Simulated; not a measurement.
SrB6:

```xyz
7
Lattice="4.1900 0.0000 0.0000 0.0000 4.1900 0.0000 0.0000 0.0000 4.1900" Properties=species:S:1:pos:R:3 pbc="T T T"
Sr    0.0000    0.0000    0.0000
B     2.0950    3.3227    2.0950
B     2.0950    0.8673    2.0950
B     3.3227    2.0950    2.0950
B     0.8673    2.0950    2.0950
B     2.0950    2.0950    3.3227
B     2.0950    2.0950    0.8673
```

Base run:

| Quantity | Value |
| --- | --- |
| Program | unnamed code |
| Functional | PBEsol |
| Potentials or basis | all-electron LAPW, scalar-relativistic |
| Cutoff | 279 eV (chosen from the basis error) |
| Basis error allowed | 0.002 eV/atom |
| k mesh | 6 × 6 × 6 |
| Occupations | fermi-dirac, width 0.05 eV |
| Spin | no spin polarisation |

Its results: band gap on the k mesh 0.08 eV, direct; pressure -0.6 GPa; largest force 0.952 eV/Å.

The run is repeated on the same cell with these changes: functional from PBEsol to LDA. What comes out?

Band gap on the k mesh 0.08 eV, direct; pressure -4.8 GPa; largest force 0.750 eV/Å.

LDA binds more tightly than PBEsol, so the same cell stands under less pressure.

Wall-clock times with 7 atoms in the input: LDA band structure, 5.6 s; PBEsol band structure, 5.9 s. They ran on 4 threads of Arm Neoverse V1. The times give a sense of scale, and aren't a controlled comparison. The hosts were shared with other jobs. The program was a development build.
